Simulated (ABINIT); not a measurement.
Input of an ABINIT 10.8.3 (patched build) run:

Contents of run.abi:

```
# Datasets: ground state, then fixed potential
ndtset 2

# Pseudopotentials
pp_dirpath "./"
pseudos "Y.GGA_PBE-JTH.xml, Si.GGA_PBE-JTH.xml"

# Structure
acell 3*1.0
rprim
     4.0502481419    -9.9848854400     0.0000000000
     4.0502481419     9.9848854400     0.0000000000
     0.0000000000     0.0000000000     7.2445578929
ntypat 2
znucl 39 14
natom 4
typat 1 1 2 2
xcart
     2.1432990152    -3.7976826386     0.9584137350
     2.1432990152     3.7976826386     2.8752412050
     2.1432990152    -0.7981022011     0.9584137350
     2.1432990152     0.7981022011     2.8752412050 Angstrom
chkprim 0
chksymtnons 0
tolsym 1.0e-6

# Plane-wave basis
ecut 16.0
pawecutdg 32.0

# Exchange and correlation
ixc -109134

# Bands and occupations
occopt 3
tsmear 0.05 eV

# SCF cycle
nstep 100

# Output
iomode 3
prtwf 0
prteig 0
prtebands 0
prtden1 1

# Dataset 1
kptopt1 1
ngkpt1 7 7 7
nshiftk1 1
shiftk1 0.0 0.0 0.0
nband1 19
tolvrs1 1.0e-9

# Dataset 2: bands along G-X-S-R-A-Z-G-Y-X1-A1-T-Y
iscf2 -2
getden2 1
nband2 25
nbdbuf2 4
tolwfr2 1.0e-11
kptopt2 -11
ndivsm2 5
prteig2 1
prtvol2 -3
kptbounds2
     0.0000000000     0.0000000000     0.0000000000
     0.2911355301     0.2911355301     0.0000000000
     0.0000000000     0.5000000000     0.0000000000
     0.0000000000     0.5000000000     0.5000000000
     0.2911355301     0.2911355301     0.5000000000
     0.0000000000     0.0000000000     0.5000000000
     0.0000000000     0.0000000000     0.0000000000
    -0.5000000000     0.5000000000     0.0000000000
    -0.2911355301     0.7088644699     0.0000000000
    -0.2911355301     0.7088644699     0.5000000000
    -0.5000000000     0.5000000000     0.5000000000
    -0.5000000000     0.5000000000     0.0000000000
```

Potentials or basis: JTH PAW PBE v2.0.

Launch:

```sh
$ abinit run.abi > log 2>&1
```

Task: What does it give for the band gap on the k mesh?

Result: None (metal or under the smearing width).

Task: Estimate the pressure.

Result: -0.1 GPa.

Task: Estimate the largest force.

Result: 0.081 eV/Å.

Forces in eV/Å, atoms in the order of the input:
```
Y    0.000 -0.026  0.000
Y    0.000  0.026  0.000
Si   0.000 -0.081  0.000
Si   0.000  0.081  0.000
```

Caveat: the PAW data sets were made with another functional, which shifts forces and pressure a little.

The PW91 band structure behind this (4 atoms in its input) took 8.6 min (wall time) on one thread of Arm Neoverse V1. The host was shared, so the time is rough.
